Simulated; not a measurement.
A plane-wave DFT run (scalar-relativistic PAW potentials unless the input names others): input and command.

```yaml
crystal:
  lattice:
    - [0.0, 2.0039801707, 2.0039801707]
    - [2.0039801707, 0.0, 2.0039801707]
    - [2.0039801707, 2.0039801707, 0.0]
  atoms:
    - { symbol: Ti, position: [0.0, 0.0, 0.0] }
basis:
  ecutwfc: 420
kpoints:
  mp_grid: { grid: [20, 20, 20] }
hamiltonian:
  xc: pbesol
scf:
  occupations: { method: fermi_dirac, width: 0.15 }
  max_iter: [1, 2]
output:
  forces: true
  eigenvalues: true
  stress: true
```

```bash
dft run input.yaml --threads 1 --pin off --max-ram 3072MiB --backend cpu --events-out ev --progress --plain --runs-dir out
```

Q: What is wrong with this input?

A: The program refuses it, because of a value of the wrong type (scf.max_iter: not typed → [1, 2]). Without that key it is accepted.

Abridged log:
```
Error: YAML parse error: error: line 16 column 13: expected string scalar
  --> <input>:16:13
   |
14 | scf:
15 |   occupations: { method: fermi_dirac, width: 0.15 }
16 |   max_iter: [1, 2]
   |             ^ expected string scalar
17 | output:
18 |   forces: true
   |
```